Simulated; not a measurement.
The system is BiBrO.

```xyz
6
Lattice="3.9160 0.0000 0.0000 0.0000 3.9160 0.0000 0.0000 0.0000 8.0770" Properties=species:S:1:pos:R:3 pbc="T T T"
Bi    1.9580    0.0000    6.8331
Bi    0.0000    1.9580    1.2439
Br    1.9580    0.0000    2.8027
Br    0.0000    1.9580    5.2743
O     1.9580    1.9580    0.0000
O     0.0000    0.0000    0.0000
```

Program: an electronic-structure code. Alike in all runs: potentials or basis built-in PAW; no spin polarisation; cell as given; k mesh 7 × 7 × 4.

Question: Order these runs on this cell by their pressure, lowest first.
A. level revPBE; cutoff (eV) 420; smearing fermi-dirac 0.05 eV; points for each segment of the path 14
B. level BLYP; cutoff (eV) 420; smearing fermi-dirac 0.05 eV; points for each segment of the path 14
C. level r2SCAN; cutoff (eV) 500; smearing fermi-dirac 0.05 eV; points for each segment of the path 14
D. level PBE; cutoff (eV) 420; smearing gaussian 0.012 eV

Answer: C (1.5 GPa), D (4.0 GPa), A (5.8 GPa), B (8.1 GPa).

Caveats: the PAW data sets come from PBE, with cores solved anew for the run's functional, which leaves a small shift of forces and pressure (some runs).

Wall-clock times with 6 atoms in the input: PBE single point, 2 s; BLYP band structure, 6.4 s; revPBE band structure, 8.7 s; r2SCAN band structure, 12 s. They ran on 2 threads of Intel Xeon 6975P-C (Granite Rapids). Each time covers all that its run computed. The hosts were shared, and the program was a development build.
